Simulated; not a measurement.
RbH:

```
Rb H
1.0
     0.00000    3.01850    3.01850
     3.01850    0.00000    3.01850
     3.01850    3.01850    0.00000
Rb H
1 1
Cartesian
  0.0000 0.0000 0.0000
  3.0185 3.0185 3.0185
```

Program: an electronic-structure code. Alike in all runs: task single point; level HSE06 form with a typed share of exact exchange; potentials or basis built-in PAW; no spin polarisation; cell as given; k mesh 4 × 4 × 4; cutoff (eV) 420; smearing fermi-dirac 0.05 eV; the mesh is coarse, so values aren't converged.

Order these runs on this cell by their band gap on the k mesh, lowest first.
A. screening (1/Å) 0.6
B. screening (1/Å) 0.1
C. screening (1/Å) 0.15
D. screening (1/Å) 0.3
E. screening (1/Å) 0.4

A (3.24 eV), E (3.49 eV), D (3.68 eV), C (4.08 eV), B (4.25 eV).

Caveats: all runs use coarse meshes.

A k mesh can miss the band edges.

Time and hardware: 5 timed runs behind this (inputs of 2 atoms) took 2.9 to 3 s of wall time each (median 2.9 s), on 2 threads of Intel Xeon 6975P-C (Granite Rapids). The hosts were shared, and the program was a development build.
